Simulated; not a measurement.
**Notes on Ba$_{4}$Sb$_{2}$O**

```
CELL_PARAMETERS angstrom
0.00000 5.11849 0.00000
5.11849 0.00000 0.00000
2.55925 2.55925 -8.97737
ATOMIC_POSITIONS crystal
Ba 0.32751 0.32751 0.34498
Ba 0.67249 0.67249 0.65502
O 0.50000 0.50000 0.00000
Sb 0.13680 0.13680 0.72640
Sb 0.86320 0.86320 0.27360
Ba 0.50000 0.00000 0.00000
Ba 0.00000 0.50000 0.00000
```

Method: PBEsol, no spin polarisation; PAW, plane waves to 420 eV, 5×5×5 Γ-centred mesh, fermi-dirac occupations (width 0.1 eV), atoms fixed.

(1) What is the formation energy?

(2) What does the stress say?

(3) Give the Bader charges.

(4) What do density and ELF say about some of the short contacts?

(5) What is the band gap?

Origin: a database entry at a rescaled volume. Caveats: no spin-orbit coupling, which can shift this gap by tenths of an eV.

Answers

(1) -1.56 eV an atom against the elements' usual phases (free molecules for gases, crystals otherwise, with no correction for O₂ or N₂), so it is bound against them; other compounds may still compete. Relaxing would lower it.

(2) The pressure is 1.8 GPa (compression positive), so with the atoms held at these fractions the cell would first expand.

(3) Bader charges in e: Ba +1.20 to +1.23, Sb -1.73, O -1.42. In the mean Ba gives up most and Sb takes most.

(4) O–Ba at 2.56 Å: least valence density 0.32 e/Å³ and ELF 0.16 there, a closed-shell (ionic or weak) contact. Ba–Sb at 3.42 Å: least valence density 0.15 e/Å³ and ELF 0.19 there, a closed-shell (ionic or weak) contact. Both are smooth PAW fields, read partly inside the augmentation spheres.

(5) The gap is 0.43 eV, direct at the points sampled.

The run behind this (7 atoms in its input) took 67 s (wall time) on one thread (processor not recorded). The program was a development build.
